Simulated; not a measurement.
# BaTe: the effect of functional

Crystal: BaTe.

```xyz
2
Lattice="0.0000 3.3404 3.3404 3.3404 0.0000 3.3404 3.3404 3.3404 0.0000" Properties=species:S:1:pos:R:3 pbc="T T T"
Ba    0.0000    0.0000    0.0000
Te    3.3404    3.3404    3.3404
```

The cell isn't the ideal one: volume scaled by 0.94.

Alike in all runs:

```yaml
Program: an electronic-structure code
Task: single point
Potentials_or_basis: all-electron LAPW, scalar-relativistic
Basis_error_allowed: 0.001 eV/atom
k_mesh: 7 × 7 × 7
Occupations: fermi-dirac, width 0.05 eV
Spin: no spin polarisation
```

Task: One run gave: gap on the mesh 1.21 eV; pressure 3.5 GPa. Which functional did it use?
A. PBEsol
B. LDA
C. r2SCAN

Result: B.

```tsv
functional	cutoff	gap on the mesh (eV)	pressure (GPa)
LDA	143 eV (chosen from the basis error)	1.21	3.5
PBEsol	144 eV (chosen from the basis error)	1.23	4.8
r2SCAN	143 eV (chosen from the basis error)	1.67	7.4
```

Caveats: spin-orbit coupling is left out, which moves the levels of the heavy elements; an odd mesh through Γ misses points on the zone boundary, where band edges often lie.

Wall times with 2 atoms in the input: PBEsol single point, 3.8 s; LDA single point, 5 s; r2SCAN single point, 6.5 s. They ran on one thread of Intel Xeon 6975P-C (Granite Rapids). The times give a sense of scale, and aren't a controlled comparison. The hosts were shared, and the program was a development build.
